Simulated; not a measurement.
Run, NaIn

input.yaml

```yaml
crystal:
  lattice:
    - [0.0, 3.707755, 3.707755]
    - [3.707755, 0.0, 3.707755]
    - [3.707755, 3.707755, 0.0]
  atoms:
    - { symbol: In, position: [0.5, 0.5, 0.5] }
    - { symbol: In, position: [0.75, 0.75, 0.75] }
    - { symbol: Na, position: [0.0, 0.0, 0.0] }
    - { symbol: Na, position: [0.25, 0.25, 0.25] }
  symmetry: { tolerance: 0.0003 }
kpoints:
  mp_grid: { grid: [6, 6, 6], shift: [0, 0, 0] }
  band_path:
    path:
      - [0.0, 0.0, 0.0]
      - [0.5, 0.0, 0.5]
      - [0.625, 0.25, 0.625]
      - [0.375, 0.375, 0.75]
      - [0.0, 0.0, 0.0]
      - [0.5, 0.5, 0.5]
      - [0.5, 0.25, 0.75]
      - [0.5, 0.0, 0.5]
    npoints: 8
magnetization:
  spin_polarized: false
scf:
  occupations: { method: cold, width: 0.0192 }
  lower_state_search: "off"
  max_iter: 200
hamiltonian:
  pseudopotentials: { kind: paw }
  xc: r2scan
basis:
  ecutwfc: 500
  fft_grid_basis: typed
output:
  forces: true
  stress: true
  eigenvalues: true
  bader: true
  populations: true
  elf: true
  write_potential: true
  volumetric_format: npy
  dos:
    e_range: [-12, 8]
    de: 0.05
    projected: { site_lists: { In: [In], Na: [Na] } }
checkpoint:
  read: saved_state
```

The saved state is an earlier solution for the same cell, perhaps on another mesh. 

Parts of the output:

```
SCF iter   1: F=—  Δρ=1.55e-3  dr2=5.13e-3  dr2_τ=1.77e-4
SCF iter   2: F=—  S|Δr|=    0.00e0  Δρ=5.65e-4  dr2=2.56e-4  dr2_τ=4.99e-5
SCF iter   3: F=—  S|Δr|=    0.00e0  Δρ=2.48e-4  dr2=2.77e-5  dr2_τ=5.69e-6
SCF iter   4: F=—  S|Δr|=    0.00e0  Δρ=4.00e-5  dr2=2.13e-6  dr2_τ=2.77e-7
SCF iter   5: F=-14201.8197 eV  S|Δr|=    0.00e0  Δρ=8.82e-6  dr2=3.68e-8  dr2_τ=5.05e-9
Free energy (F): -14201.8197 eV
Harris-Foulkes:  -14201.8197 eV  (|F-HF|=7.71e-8)
Internal energy: -14201.8191 eV  (E = F + TS)
E sigma→0 (E₀):  -14201.8195 eV
Entropy (-TS):   -0.0006 eV (-0.158 meV/atom)
Fermi energy:    7.1650 eV
Step filling:    the computed levels leave a gap of 0.0014 eV = 0.1 smearing widths at the electron count; against every level under it full and every level over it empty, smearing changes F+E_penalty+E_count by -0.566 meV and its σ→0 estimate by -0.355 meV
--- Per-component energies (eV) ---
  E_band       = -553.7691
  E_kinetic    = 725.5910
  E_local      = -4867.5080  (includes V_loc(G=0)·N_el)
  E_nonlocal   = 964.4644
  E_hartree    = 1824.4710
  E_xc         = -475.5083
  E_vxc        = -324.5962  (∫ρ·V_xc dr)
  E_paw        = -8900.5976  (= ΣΔE_a)
  E_vpaw       = -725.8248  (= ΣTr[D̂ρ^β])
  E_aug_tail   = 0.0000  (compensation charges beyond the density's cutoff)
  E_vtau       = 25.1600  (kinetic-family band-sum trace: ∫τ·v_τ [+ j·A + Jᵃ·Aᵃ] dr)
  E_ewald      = -3474.6101
  E_core_change = 1.8786  (= ΣΔE_core)
  E_smearing   = -0.0006  (= −TS)
--- Stress (GPa, compression-positive) ---
       -0.8192       0.0000       0.0000
        0.0000      -0.8192       0.0000
        0.0000       0.0000      -0.8192
  P = ⅓ Tr σ = -0.8192 GPa (-8.192 kbar)
```

Origin: a database entry at a rescaled volume.

The run behind this (4 atoms in its input) took 28 s of wall time on one thread (processor not recorded). The program was a development build.
